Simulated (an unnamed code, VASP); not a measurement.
**Two plane-wave programs on HgSe**

```
Hg Se
1.0
     0.00000    2.90461    2.90461
     2.90461    0.00000    2.90461
     2.90461    2.90461    0.00000
Hg Se
1 1
Cartesian
  0.0000 0.0000 0.0000
  2.9046 2.9046 2.9046
```

Measurements of this composition are mostly on another form, of space group No. 216.

Alike in both runs: task single point; functional PBE; dispersion D3(BJ); k mesh 6 × 6 × 6; occupations gaussian, width 0.1 eV; no spin polarisation.

```csv
,VASP,unnamed code
version,VASP 6.6.1,unnamed code
potentials or method,"VASP PAW PBE potentials, release 64 (Hg, Se)","scalar-relativistic, plane waves, PAW"
plane-wave cutoff (eV),520,420
valence electrons in the cell,18,36
```

```tsv
	VASP	unnamed code	unnamed code less VASP
gap on the k mesh at the Fermi level (eV)	none	none	-
pressure (GPa)	-3.0	-3.3	-0.25
```

A gap of «none» marks a metal or a gap that the smearing closes. The two sets of potentials don't hold the same shells in valence.

Caveats: pairwise dispersion overbinds metals, which lowers pressure and volume. The runs have no spin-orbit coupling, so splittings on Hg are missing.

How long it took:

- unnamed code: 0.64 s of wall time on 1 thread (processor not recorded), started by `dft run input.yaml --threads 1 --pin off --max-ram 1228MiB --backend cpu --events-out ev --progress --plain --runs-dir out`.

Each run was timed once on a host shared with other jobs, which can slow it. A run may also have computed things that aren't shown. The unnamed code was a development build.
